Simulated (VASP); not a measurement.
# Si11C12 (a cell with a defect) in VASP: further runs, part 2 of 3

VASP 6.6.1. The steps go on from the part before.

### Step 3. Single point, PBEsol, collinear spin, ferromagnetic start

INCAR

```
SYSTEM = Si11C12
PREC     = Accurate       ! precision mode
ENCUT    = 450            ! plane-wave cutoff, eV
EDIFF    = 1E-5           ! SCF threshold, eV
ISMEAR   = 0              ! smearing method
SIGMA    = 0.03           ! smearing width, eV
LREAL    = Auto         
LASPH    = .True.         ! aspherical terms in the spheres
NELM     = 120            ! most SCF steps
ALGO     = Normal         ! electronic algorithm
ISIF     = 2              ! what is computed and relaxed
LWAVE    = .False.        ! write WAVECAR
LCHARG   = .False.        ! write CHGCAR
ISPIN    = 2              ! spin polarisation
MAGMOM   = 0 0 0 0 0 0 0 0 0 0 0 0.25 0.25 0.25 0 0 0 0 0 0.25 0 0 0 ! initial moments
LORBIT   = 11             ! projections on sites
NUPDOWN  = 1              ! fixed moment
GGA      = PS             ! functional
NELECT   = 93.0         
KPAR     = 4
```

KPOINTS

```
regular mesh
0
Gamma
  2 3 3
  0 0 0
```

POSCAR

```
Si11C12
1.0
    0.0000000000      6.5370000000      6.5370000000
    4.3580000000      0.0000000000      4.3580000000
    4.3580000000      4.3580000000      0.0000000000
Si C
11 12
Direct
    0.0000000000      0.0000000000      0.5000000000
    0.0000000000      0.5000000000      0.0000000000
    0.0000000000      0.5000000000      0.5000000000
    0.3333330000      0.0000000000      0.0000000000
    0.3333330000      0.0000000000      0.5000000000
    0.3333330000      0.5000000000      0.0000000000
    0.3333330000      0.5000000000      0.5000000000
    0.6666670000      0.0000000000      0.0000000000
    0.6666670000      0.0000000000      0.5000000000
    0.6666670000      0.5000000000      0.0000000000
    0.6666670000      0.5000000000      0.5000000000
    0.0833333333      0.1250000000      0.1250000000
    0.0833333333      0.1250000000      0.6250000000
    0.0833333333      0.6250000000      0.1250000000
    0.0833333333      0.6250000000      0.6250000000
    0.4166663333      0.1250000000      0.1250000000
    0.4166663333      0.1250000000      0.6250000000
    0.4166663333      0.6250000000      0.1250000000
    0.4166663333      0.6250000000      0.6250000000
    0.7500003333      0.1250000000      0.1250000000
    0.7500003333      0.1250000000      0.6250000000
    0.7500003333      0.6250000000      0.1250000000
    0.7500003333      0.6250000000      0.6250000000
```

Potentials or basis: VASP PAW PBE potentials, release 64 (Si, C).

Launch:

```console
$ cat potpaw_PBE.64/Si/POTCAR potpaw_PBE.64/C/POTCAR > POTCAR
$ mpirun -np 4 vasp_std > vasp.out
```

Run time: 2.2 min. Hardware: 4 MPI ranks of Intel Xeon 6975P-C (Granite Rapids), shared host; peak memory 0.54 GiB.

The run converged. Its results:

- Free energy: -169.3529 eV
- Largest force: 1.785 eV/Å
- Net moment: 1.00 μB per cell
- Site moments: Si -0.00, +0.01, +0.00, -0.01; C +0.03, +0.07, +0.00, +0.02, +0.26 μB
- Valence electrons inside the program's atomic spheres: Si 1.69, 1.70; C 2.40, 2.54, 2.55, 2.41

Forces in eV/Å, atoms in the order of the input:
```
Si   0.034  0.024 -0.102
Si   0.034 -0.102  0.024
Si   0.065 -0.004 -0.004
Si   0.186 -0.684 -0.684
Si   0.671 -0.197 -0.633
Si   0.671 -0.633 -0.197
Si   0.144 -0.185 -0.185
Si  -0.045  0.906  0.906
Si  -0.823 -0.022  0.853
Si  -0.823  0.853 -0.022
Si  -0.185  0.145  0.145
C    0.825  0.877  0.877
C   -0.891 -0.810  0.872
C   -0.891  0.872 -0.810
C   -0.028  0.024  0.024
C   -0.287  0.233  0.233
C    0.024  0.062  0.042
C    0.024  0.042  0.062
C   -0.195  0.120  0.120
C    1.034 -1.030 -1.030
C    0.093 -0.129 -0.224
C    0.093 -0.224 -0.129
C    0.271 -0.139 -0.139
```

Caveat: the k mesh is coarse (spacing up to 0.42 Å⁻¹), so the values aren't converged; the cell is charged against a uniform background, so pressure and absolute levels hang on convention; the cutoff is under 1.25 times the usual one of these potentials, so pressure, stress and relaxed cells hold a basis-set (Pulay) error; the PAW data sets were made with another functional, which shifts forces and pressure a little; the total moment is fixed, so each spin has its own Fermi level.

### Step 4. Relaxation of the atoms, PBEsol, collinear spin, ferromagnetic start

INCAR

```
SYSTEM = Si11C12
  ALGO = Normal
  EDIFF = 1E-5
  EDIFFG = -0.03
  ENCUT = 450
  GGA = PS
  IBRION = 2
  ISIF = 2
  ISMEAR = 0
  ISPIN = 2
  KPAR = 4
  LASPH = .True.
  LCHARG = .False.
  LORBIT = 11
  LREAL = Auto
  LWAVE = .False.
  MAGMOM = 0 0 0 0 0 0 0 0 0 0 0 0.75 0.75 0.75 0 0 0 0 0 0.75 0 0 0
  NELECT = 93.0
  NELM = 120
  NSW = 40
  PREC = Accurate
  SIGMA = 0.03
```

KPOINTS

```
k-points
0
Gamma
  2 3 3
  0 0 0
```

POSCAR is that of step 3.

Potentials or basis: VASP PAW PBE potentials, release 64 (Si, C).

Launch:

```console
$ cat potpaw_PBE.64/Si/POTCAR potpaw_PBE.64/C/POTCAR > POTCAR
$ mpirun -np 4 vasp_std > vasp.out
```

OUTCAR:

```text
SYSTEM = Si11C12
   EDIFF = 1E-5
   EDIFFG = -0.03
   ENCUT = 450
   GGA = PS
   IBRION = 2
   ISIF = 2
   ISMEAR = 0
   ISPIN = 2
   LASPH = .True.
   LORBIT = 11
   LREAL = Auto
   NELECT = 93.0
   NELM = 120
   NSW = 40
   PREC = Accurate

 ion  position               nearest neighbor table
   1  0.000  0.000  0.500-  21 1.89  13 1.89  15 1.89  12 1.89   5 3.08   9 3.08   8 3.08  11 3.08
                             4 3.08   7 3.08   3 3.08   2 3.08   3 3.08   2 3.08
   2  0.000  0.500  0.000-  22 1.89  14 1.89  15 1.89  12 1.89   6 3.08  10 3.08   8 3.08  11 3.08
                             7 3.08   4 3.08   3 3.08   3 3.08   1 3.08   1 3.08
   3  0.000  0.500  0.500-  23 1.89  15 1.89  13 1.89  14 1.89   7 3.08  11 3.08  10 3.08   9 3.08
                             6 3.08   5 3.08   2 3.08   1 3.08   1 3.08   2 3.08
   4  0.333  0.000  0.000-  12 1.89  16 1.89  17 1.89  18 1.89   1 3.08   2 3.08   5 3.08   6 3.08
                             5 3.08   7 3.08   6 3.08   7 3.08   9 3.08  10 3.08   8 3.08
   5  0.333  0.000  0.500-  13 1.89  17 1.89  16 1.89  19 1.89   1 3.08   3 3.08   4 3.08   7 3.08
                             4 3.08   6 3.08   6 3.08   7 3.08   8 3.08  11 3.08   9 3.08
   6  0.333  0.500  0.000-  14 1.89  18 1.89  16 1.89  19 1.89   2 3.08   3 3.08   4 3.08   7 3.08
                             5 3.08   7 3.08   4 3.08   5 3.08  11 3.08   8 3.08  10 3.08
   7  0.333  0.500  0.500-  15 1.89  19 1.89  18 1.89  17 1.89   3 3.08   2 3.08   1 3.08   5 3.08
                             6 3.08   4 3.08   6 3.08   4 3.08   5 3.08  10 3.08   9 3.08  11 3.08
   8  0.667  0.000  0.000-  20 1.89  21 1.89  22 1.89  16 1.89   1 3.08   2 3.08   9 3.08   9 3.08
                            11 3.08  10 3.08  10 3.08  11 3.08   5 3.08   6 3.08   4 3.08
   9  0.667  0.000  0.500-  21 1.89  20 1.89  23 1.89  17 1.89   1 3.08   3 3.08  11 3.08   8 3.08
                            10 3.08   8 3.08  10 3.08  11 3.08   7 3.08   4 3.08   5 3.08
  10  0.667  0.500  0.000-  22 1.89  20 1.89  23 1.89  18 1.89   2 3.08   3 3.08  11 3.08   8 3.08
                             9 3.08  11 3.08   8 3.08   9 3.08   7 3.08   4 3.08   6 3.08
  11  0.667  0.500  0.500-  23 1.89  22 1.89  21 1.89  19 1.89   3 3.08   2 3.08   1 3.08   9 3.08
                             8 3.08  10 3.08  10 3.08   8 3.08   9 3.08   5 3.08   6 3.08   7 3.08
  12  0.083  0.125  0.125-   4 1.89   2 1.89   1 1.89
  13  0.083  0.125  0.625-   5 1.89   1 1.89   3 1.89
  14  0.083  0.625  0.125-   6 1.89   2 1.89   3 1.89
  15  0.083  0.625  0.625-   7 1.89   3 1.89   1 1.89   2 1.89
  16  0.417  0.125  0.125-   4 1.89   5 1.89   6 1.89   8 1.89
  17  0.417  0.125  0.625-   5 1.89   4 1.89   7 1.89   9 1.89
  18  0.417  0.625  0.125-   6 1.89   4 1.89   7 1.89  10 1.89
  19  0.417  0.625  0.625-   7 1.89   6 1.89   5 1.89  11 1.89
  20  0.750  0.125  0.125-   8 1.89   9 1.89  10 1.89
  21  0.750  0.125  0.625-   1 1.89   9 1.89   8 1.89  11 1.89
[... 527 lines left out ...]
  free energy    TOTEN  =      -169.91899122 eV

  energy without entropy =     -169.91757261  energy(sigma->0) =     -169.91828192

 E-fermi :   8.1777     XC(G=0): -11.2678

 val. band max:        8.1565363801   @ k =   0.5000  -0.3333   0.3333
 cond. band min:       8.2071394457   @ k =   0.5000   0.3333   0.0000
 fundamental gap:      0.0506030656
 Fermi energy:         8.1776578350

 spin component 1

 k-point     1 :       0.0000    0.0000    0.0000
  band No.  band energies     occupation
      1      -8.1500      1.00000
      2      -6.1733      1.00000
      3      -6.0038      1.00000
      4      -4.6692      1.00000
      5      -4.6370      1.00000
      6      -4.4873      1.00000
[... 477 lines left out ...]
     57      12.8026      0.00000
     58      12.9759      0.00000
 Fermi energy:         8.1776578350

 spin component 2

 k-point     1 :       0.0000    0.0000    0.0000
  band No.  band energies     occupation
      1      -8.1207      1.00000
      2      -6.1470      1.00000
      3      -5.9588      1.00000
      4      -4.6494      1.00000
      5      -4.6089      1.00000
      6      -4.4596      1.00000
[... 477 lines left out ...]
     57      12.8297      0.00000
     58      13.0192      0.00000
 [bands above 58 left out]

------------------------ aborting loop because EDIFF is reached ----------------------------------------

  FORCE on cell =-STRESS in cart. coord.  units (eV):
  Direction    XX          YY          ZZ          XY          YZ          ZX
  --------------------------------------------------------------------------------------
  -------------------------------------------------------------------------------------
  Total       13.2700502     12.1863616     12.1863616     -2.0644635      1.1025927     -2.0644636
  in kB       85.6249272     78.6324322     78.6324322    -13.3209398      7.1144734    -13.3209401
  external PRESSURE =      80.9632639 kB  Pullay stress =       0.0000000 kB
[... 38 lines left out ...]
  FREE ENERGIE OF THE ION-ELECTRON SYSTEM (eV)
  ---------------------------------------------------
  free  energy   TOTEN  =      -169.9189912218 eV

  energy  without entropy=     -169.9175726101  energy(sigma->0) =     -169.91828192

 reached required accuracy - stopping structural energy minimisation

 total charge

# of ion       s       p       d       tot
------------------------------------------
    1        0.714   1.010   0.000   1.724
    2        0.714   1.010   0.000   1.724
    3        0.713   1.003   0.000   1.716
    4        0.716   1.002   0.000   1.718
    5        0.713   0.989   0.000   1.701
    6        0.713   0.989   0.000   1.701
[... 15 lines left out ...]
   22        0.837   1.719   0.000   2.556
   23        0.836   1.713   0.000   2.549
--------------------------------------------------
tot         18.052  30.996   0.000  49.047

 magnetization (x)

# of ion       s       p       d       tot
------------------------------------------
    1       -0.001  -0.001   0.000  -0.001
    2       -0.001  -0.001   0.000  -0.001
    3       -0.001  -0.003   0.000  -0.004
    4        0.001   0.003   0.000   0.004
    5       -0.000  -0.000   0.000  -0.001
    6       -0.000  -0.000   0.000  -0.001
[... 15 lines left out ...]
   22        0.000   0.003   0.000   0.003
   23       -0.000   0.001   0.000   0.001
--------------------------------------------------
tot          0.021   0.348   0.000   0.369
```

CONTCAR:

```text
Si11C12
   1.00000000000000
     0.0000000000000000    6.5369999999999999    6.5369999999999999
     4.3579999999999997    0.0000000000000000    4.3579999999999997
     4.3579999999999997    4.3579999999999997    0.0000000000000000
  Si              C
    11    12
Direct
     0.9970945236984610    0.9993504807806750    0.5028054822123093
     0.9970945236984610    0.5028054822123093    0.9993504807806750
     0.9967140571910064    0.5023985199252422    0.5023985199252422
     0.3321696911195089    0.0010515948418705    0.0010515948418705
     0.3336015309668685    0.0011027563333032    0.4977602493101004
     0.3336015309668685    0.4977602493101004    0.0011027563333032
[... 15 lines left out ...]
     0.7495009504787826    0.6248804408176616    0.1247814389072963
     0.7477071184473538    0.6265004036234437    0.6265004036234437

  0.00000000E+00  0.00000000E+00  0.00000000E+00
  0.00000000E+00  0.00000000E+00  0.00000000E+00
  0.00000000E+00  0.00000000E+00  0.00000000E+00
  0.00000000E+00  0.00000000E+00  0.00000000E+00
  0.00000000E+00  0.00000000E+00  0.00000000E+00
  0.00000000E+00  0.00000000E+00  0.00000000E+00
[... 15 lines left out ...]
  0.00000000E+00  0.00000000E+00  0.00000000E+00
  0.00000000E+00  0.00000000E+00  0.00000000E+00
```

It took 15 min on 4 MPI ranks of Intel Xeon 6975P-C (Granite Rapids), shared host; peak memory 0.6 GiB.

Results:

- Free energy: -169.9190 eV
- Energy gained by relaxing: 24.6 meV/atom
- Ionic steps: 16
- Largest force after relaxing: 0.024 eV/Å
- Band gap on the k mesh: none (metal or under the smearing width)
- Net moment: 0.74 μB per cell
- Site moments: Si -0.00, +0.00; C +0.01, +0.09, +0.00, +0.02, +0.13 μB
- Valence electrons inside the program's atomic spheres: Si 1.72, 1.70, 1.69; C 2.46, 2.55, 2.54, 2.50, 2.56

Forces in eV/Å, atoms in the order of the input:
```
Si  -0.002  0.009 -0.004
Si  -0.002 -0.004  0.009
Si  -0.005  0.005  0.005
Si  -0.013  0.009  0.009
Si   0.000  0.004  0.002
Si   0.000  0.002  0.004
Si  -0.007 -0.005 -0.005
Si   0.018  0.001  0.001
Si   0.005 -0.008 -0.004
Si   0.005 -0.004 -0.008
Si   0.015 -0.010 -0.010
C    0.003  0.002  0.002
C    0.002 -0.006 -0.002
C    0.002 -0.002 -0.006
C   -0.004  0.001  0.001
C    0.006  0.005  0.005
C   -0.015 -0.001  0.008
C   -0.015  0.008 -0.001
C    0.000 -0.004 -0.004
C   -0.006  0.016  0.016
C    0.005 -0.010  0.004
C    0.005  0.004 -0.010
C    0.004 -0.010 -0.010
```

Step by step:
```tsv
step	energy change (eV)	largest force (eV/Å)	pressure (GPa)
1	0.0000	1.7856	5.00
2	-0.3325	1.0494	6.57
3	-0.3507	0.9600	6.23
4	-0.5037	0.4620	7.23
5	-0.5099	0.5309	7.49
6	-0.5497	0.2919	7.95
7	-0.5512	0.2169	7.87
8	-0.5604	0.1267	8.01
9	-0.5605	0.1450	8.03
10	-0.5636	0.0953	8.06
11	-0.5637	0.0912	8.06
12	-0.5652	0.0454	8.08
13	-0.5653	0.0459	8.08
14	-0.5657	0.0356	8.10
15	-0.5657	0.0378	8.10
16	-0.5660	0.0237	8.10
```

Final structure:
```
Si C
1.0
     0.00000    6.53700    6.53700
     4.35800    0.00000    4.35800
     4.35800    4.35800    0.00000
Si C
11 12
Cartesian
  6.5464 8.7092 10.8732
  6.5464 10.8732 8.7092
  4.3789 8.7050 8.7050
  0.0092 2.1760 2.1760
  2.1740 4.3500 2.1856
  2.1740 2.1856 4.3500
  4.3602 4.3503 4.3503
  8.7071 8.7508 8.7508
  2.1674 6.5251 4.3720
  2.1674 4.3720 6.5251
  4.3527 6.5382 6.5382
  1.2086 1.1926 1.1926
  3.1711 3.1629 1.1860
  3.1711 1.1860 3.1629
  5.4530 3.2615 3.2615
  1.0434 3.2996 3.2996
  3.2809 5.4448 3.2558
  3.2809 3.2558 5.4448
  5.4441 5.4461 5.4461
  1.1704 5.3762 5.3762
  3.2670 7.6227 5.4433
  3.2670 5.4433 7.6227
  5.4606 7.6180 7.6180
```

Caveat: the k mesh is coarse (spacing up to 0.42 Å⁻¹), so the values aren't converged; the cell is charged against a uniform background, so pressure and absolute levels hang on convention; the cutoff is under 1.25 times the usual one of these potentials, so pressure, stress and relaxed cells hold a basis-set (Pulay) error; the PAW data sets were made with another functional, which shifts forces and pressure a little.

(Continued in part 3 of 3.)
